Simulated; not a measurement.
**K2BiI5O15: gradients before and after relaxing the atoms**

Start: a refined structure from the COD, taken as it stands.

```cif
data_K2BiI5O15
_symmetry_space_group_name_H-M 'Aem2'
_symmetry_Int_Tables_number 39
_cell_length_a 8.2115
_cell_length_b 23.2072
_cell_length_c 8.1977
_cell_angle_alpha 90.000
_cell_angle_beta 90.000
_cell_angle_gamma 90.000
loop_
_atom_site_label
_atom_site_type_symbol
_atom_site_symmetry_multiplicity
_atom_site_Wyckoff_symbol
_atom_site_fract_x
_atom_site_fract_y
_atom_site_fract_z
K1 K 4 a 0.0000 0.0000 0.2449
K3 K 4 c 0.5132 0.7500 0.7326
Bi Bi 4 b 0.5000 0.0000 0.3209
I7 I 8 d 0.2650 0.1051 0.4792
I11 I 8 d 0.7555 0.1358 0.4652
I15 I 4 c 0.0526 0.2500 0.2709
O17 O 8 d 0.0616 0.0776 0.5017
O21 O 8 d 0.3803 0.0421 0.5599
O25 O 8 d 0.3047 0.0803 0.2714
O29 O 8 d 0.7120 0.0629 0.3950
O33 O 8 d 0.5539 0.1659 0.4903
O37 O 8 d 0.8018 0.1671 0.2692
O41 O 8 d 0.1855 0.1924 0.3295
O45 O 4 c 0.1050 0.7500 0.5557
```

One atom of each set is listed; the run and its k-mesh use a cell of 46 atoms with edges of 8.21, 12.31, 12.31 Å.

Computed with an electronic-structure code: DFT, PBE, plane waves and PAW, scalar-relativistic, 420 eV cutoff, Γ-centred 3×3×3 k-points, Fermi–Dirac smearing 0.02 eV.

The largest force at the start is 2.1 eV/Å. Relaxing the ions at fixed cell moves them by 0.127 Å at most (atom 46, O) and 0.055 Å rms.

```csv
site,moved (Å),first shell before,first shell after,V_zz before (10²¹ V/m²),η before
K1,0.012,8 O at 2.73–3.13 Å,8 O at 2.77–3.10 Å,1.87,0.13
K3,0.055,8 O at 2.84–3.11 Å,8 O at 2.84–3.06 Å,1.60,0.61
Bi,0.035,8 O at 2.35–2.55 Å,8 O at 2.40–2.53 Å,6.19,0.90
I7,0.042,3 O at 1.80–1.86 Å,3 O at 1.82–1.90 Å,-52.9,0.29
I11,0.042,3 O at 1.80–1.82 Å,3 O at 1.83–1.85 Å,-51.9,0.12
I15,0.075,3 O at 1.79–1.82 Å,3 O at 1.85–1.86 Å,-49.8,0.00
O21,0.024,1 I at 1.86 Å,1 I at 1.90 Å,12.29,0.48
O29,0.046,1 I at 1.82 Å,1 I at 1.84 Å,14.47,0.24
O41,0.057,1 I at 1.79 Å,1 I at 1.85 Å,13.42,0.06
O45,0.127,1 I at 1.82 Å,1 I at 1.86 Å,11.34,0.10
```

Question: What are V_zz and η after the relaxation?

Answer: 

| site | V_zz after | η after | change of V_zz |
| --- | --- | --- | --- |
| K1 | 1.64 | 0.14 | -0.23 |
| K3 | 1.39 | 0.72 | -0.21 |
| Bi | 8.25 | 0.76 | +2.06 |
| I7 | -49.8 | 0.28 | +3.03 |
| I11 | -49.9 | 0.07 | +1.99 |
| I15 | -44.0 | 0.01 | +5.72 |
| O21 | 12.65 | 0.47 | +0.36 |
| O29 | 15.04 | 0.23 | +0.57 |
| O41 | 14.36 | 0.12 | +0.94 |
| O45 | 12.08 | 0.05 | +0.74 |

The largest change of V_zz is on I15, from -49.8 to -44.0. In per cent, |V_zz| changes by -14 to -13 on K, +33 on Bi, -12 to -4 on I, +3 to +7 on O (all sites that start above 0.5). On K1 V_xx and V_yy change places (or their axes turn by over 50°), so the two values of η hide a larger change. The table leaves out 4 of the 14 sites, with |V_zz| up to 13.82; their tensors move by 0.90 at most along any direction. The statements above cover all sites.

Spin–orbit coupling is left out, which by the program's warning shifts gradients at and beside heavy atoms such as Bi by some per cent, and by up to a factor of two.

Timing: of two timed runs behind this (inputs of 46 atoms), the shorter took 2.2 min of wall time and the longer 9.6 min, on 4 threads of Arm Neoverse V2. Launch command: `dft run input.yaml --threads 4 --pin off --max-ram 8192MiB --backend cpu --events-out ev --progress --plain --runs-dir out`. The hosts were shared with other jobs. The program was a development build.
